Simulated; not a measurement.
PtS:

```
Pt S
1.0
     3.49446    0.00000    0.00000
     0.00000    3.49446    0.00000
     0.00000    0.00000    6.11629
Pt S
2 2
Direct
  0.00000 0.50000 0.00000
  0.50000 0.00000 0.50000
  0.00000 0.00000 0.25000
  0.00000 0.00000 0.75000
```

The cell comes from a database or a generator and needn't be the stable form of this composition.

Base run:

| Quantity | Value |
| --- | --- |
| Program | unnamed code |
| Functional | PBEsol |
| Potentials or basis | all-electron LAPW, scalar-relativistic |
| Cutoff | 281 eV |
| Density cutoff | 1124 eV |
| Basis error allowed | 0.002 eV/atom |
| k mesh | 8 × 8 × 5 |
| Occupations | fermi-dirac, width 0.05 eV |
| Spin | no spin polarisation |
| Hubbard terms | Pt d U = 6 eV |

Its results: band gap on the k mesh 1.40 eV, indirect (least direct gap 1.78 eV); pressure -0.5 GPa.

Task: After a change of settings the same cell gave: band gap on the k mesh 0.45 eV, direct; pressure -3.0 GPa. Which change was it?
A. hubbard terms from Pt d U = 6 eV to Pt d U = 8 eV
B. hubbard terms from Pt d U = 6 eV to none
C. functional from PBEsol to LDA; hubbard terms from Pt d U = 6 eV to none

Result: B.

The U term pushes filled and empty states of the shell apart.

Caveats: spin-orbit coupling is left out, which moves the levels of the heavy elements; an odd mesh through Γ misses points on the zone boundary, where band edges often lie; U is the effective U less J, on atomic orbitals that reach past the spheres (some runs).

Not every run made on this cell is shown here.

Cost: 11 timed runs behind this (inputs of 4 atoms) took 40 to 76 s of wall time each (median 68 s), on 2 threads of various Arm Neoverse and Intel Xeon processors. For example: LDA band structure, 40 s; PBEsol single point, 54 s; PBEsol band structure (4 runs), 40 to 76 s each. Each time covers all that its run computed. The hosts were shared, and the program was a development build.
